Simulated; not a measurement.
**Stress against strain in AgBr**

```xyz
2
Lattice="0.0000 2.8861 2.8861 2.8861 0.0000 2.8861 2.8861 2.8861 0.0000" Properties=species:S:1:pos:R:3 pbc="T T T"
Ag    2.8861    2.8861    2.8861
Br    0.0000    0.0000    0.0000
```

Atom numbers follow the list: Ag1, Br2.

The cell is COD entry 9011682, as deposited and not checked against the literature; nothing was relaxed.

All numbers below come from DFT, PBEsol, all-electron LAPW, scalar-relativistic.

The runs use a Γ-centred 7×7×7 k mesh, Fermi–Dirac smearing of 0.02 eV, basis error target 0.5 meV/atom, no spin polarisation.

The strain is applied along the Cartesian axes of the cell as listed (the other components stay zero). Fractional coordinates are held (clamped ions).

σ is the change of stress from the unstrained cell, whose pressure is -2.33 GPa (positive in compression); in σ tension is positive, so slopes are stress–strain coefficients at that pressure.

Only quantities that a quadratic follows smoothly over the whole series are listed; rougher ones are left out.

```csv
εzz,σzz (GPa),σxx (GPa)
-0.0200,-1.26,-0.69
0.0000,0.00,0.00
0.0100,0.49,0.31
0.0200,0.90,0.60
```

Question: Fit the series and read off the stiffness at zero strain.

Answer: Least-squares fits y = p0 + p1 x + p2 x² to the rows give σzz (GPa): p1 = 54, p2 = -450; σxx (GPa): p1 = 32.2, p2 = -110. So C11 = 54 GPa and C12 = 32 GPa, which gives B = (C11 + 2 C12)/3 = 39 GPa.

Question: One run, at εzz = -0.0100, is withheld. Predict its row.

Answer: The fits give -0.59, -0.33; the run gave -0.58, -0.33.

Time and hardware: 5 timed runs behind this (inputs of 2 atoms) took 12 to 14 s of wall time each (median 13 s), on one thread of Arm Neoverse V2. Launch command: `dft run input.yaml --threads 1 --pin off --max-ram 3072MiB --backend cpu --events-out ev --progress --plain --runs-dir out`. The hosts were shared with other jobs. The program was a development build.
